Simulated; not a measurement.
**Zr3Al: what changed settings do**

All trials start from this input:

```yaml
crystal:
  lattice:
    - [4.3917, 0.0, 0.0]
    - [0.0, 4.3917, 0.0]
    - [0.0, 0.0, 4.3917]
  atoms:
    - { symbol: Zr, position: [0.0, 0.5, 0.5] }
    - { symbol: Zr, position: [0.5, 0.0, 0.5] }
    - { symbol: Zr, position: [0.5, 0.5, 0.0] }
    - { symbol: Al, position: [0.0, 0.0, 0.0] }
basis:
  ecutwfc: 420
kpoints:
  mp_grid: { grid: [4, 4, 4] }
hamiltonian:
  xc: pbe
scf:
  occupations: { method: gaussian, width: 0.1 }
output:
  forces: true
  stress: true
  eigenvalues: true
```

Command:

```bash
dft run input.yaml --threads 1 --pin off --max-ram 1331MiB --backend cpu --events-out ev --progress --plain --runs-dir out
```

The run converges in 6 SCF iterations on 10 irreducible k-points: pressure -0.75 GPa, no gap.

The inputs are trials, many of them unsound on purpose. Their numbers show the effect of the settings and aren't properties of the material. Each trial's input is given as a difference from the reference's; energies are extrapolated to zero smearing where there is one, and pressure is positive in compression. Charged cells sit in a uniform background, and their pressures hang on that convention.

Trial 1 (volume scaled):

```diff
 crystal:
   lattice:
-    - [4.3917, 0.0, 0.0]
-    - [0.0, 4.3917, 0.0]
-    - [0.0, 0.0, 4.3917]
+    - [4.4351850063, 0.0, 0.0]
+    - [0.0, 4.4351850063, 0.0]
+    - [0.0, 0.0, 4.4351850063]
```

What does the program give?

The run converges in 6 SCF iterations on 10 irreducible k-points: energy 8.70 meV per atom above the reference, pressure -3.46 GPa, no gap.

Trial 2 (atoms moved):

```diff
 crystal:
   atoms:
-    - { symbol: Zr, position: [0.0, 0.5, 0.5] }
-    - { symbol: Zr, position: [0.5, 0.0, 0.5] }
-    - { symbol: Zr, position: [0.5, 0.5, 0.0] }
-    - { symbol: Al, position: [0.0, 0.0, 0.0] }
+    - { symbol: Zr, position: [0.0086855852, 0.4960509675, 0.4909642159], spin: 3.0 }
+    - { symbol: Zr, position: [0.5022895565, -0.0051064407, 0.501493258], spin: 3.0 }
+    - { symbol: Zr, position: [0.5023814454, 0.4907853453, -0.0036004912], spin: 3.0 }
+    - { symbol: Al, position: [-0.0056403893, -0.0047905142, -0.006661383] }
 basis:
-  ecutwfc: 420
+  ecutwfc: "21 Ry"
+  xc_grid: 1
 kpoints:
-  mp_grid: { grid: [4, 4, 4] }
+  mp_grid: { grid: [1, 1, 1] }
 scf:
-  occupations: { method: gaussian, width: 0.1 }
+  occupations: { method: cold, width: 0.31 }
+  lower_state_search: "off"
+  max_iter: 30
+  convergence: { dr2_threshold: "1e-4 eV" }
 output:
+  populations: true
+magnetization:
+  spin_polarized: true
```

What does the program give?

The run converges in 11 SCF iterations on 1 irreducible k-point: energy 1.33 eV per atom below the reference, pressure -35.15 GPa, largest force 0.761 eV/Å, no gap, cell moment 1.00 μB. It warns that the cutoff lies under the recommended one, 420 eV for these potentials; that the SCF threshold is loose for the forces; that the state wasn't tested for a lower one; that the SCF threshold is loose for the stress.

Trial 3:

```diff
 basis:
-  ecutwfc: 420
+  ecutwfc: 160
 kpoints:
-  mp_grid: { grid: [4, 4, 4] }
+  mp_grid: { kspacing: 0.33 }
```

What does the program give?

The run converges in 7 SCF iterations on 10 irreducible k-points: energy 4.12 eV per atom above the reference, pressure 11.05 GPa (unreliable at so low a cutoff), no gap. It warns that the cutoff lies under the recommended one, 420 eV for these potentials.

Trial 4 (volume scaled):

```diff
 crystal:
   lattice:
-    - [4.3917, 0.0, 0.0]
-    - [0.0, 4.3917, 0.0]
-    - [0.0, 0.0, 4.3917]
+    - [4.7433974292, 0.0, 0.0]
+    - [0.0, 4.7433974292, 0.0]
+    - [0.0, 0.0, 4.7433974292]
 scf:
-  occupations: { method: gaussian, width: 0.1 }
+  occupations: { method: fermi_dirac, width: "100 K" }
```

How does this run end?

The run converges in 6 SCF iterations on 10 irreducible k-points: energy 326 meV per atom above the reference, pressure -15.07 GPa, no gap.

Trial 5:

```diff
+total_charge: 1
 scf:
-  occupations: { method: gaussian, width: 0.1 }
+  occupations: { method: tetrahedron }
```

What happens?

The run converges in 7 SCF iterations on 10 irreducible k-points: pressure 10.86 GPa (with the neutralising background of the charged cell), no gap. It warns that the printed bands weren't solved further after the SCF; that forces and stress under tetrahedra may miss the energy's slope.

Trial 6:

```diff
 basis:
-  ecutwfc: 420
+  ecutwfc: 550
 scf:
+  max_iter: 300
```

How does this run end?

The run converges in 6 SCF iterations on 10 irreducible k-points: energy 0.37 meV per atom below the reference, pressure -0.75 GPa, no gap.

Cost: 7 timed runs behind this (PBE single point; inputs of 4 atoms) took 0.94 to 2.3 s of wall time each (median 1.6 s), on one thread (processor not recorded). The program was a development build.
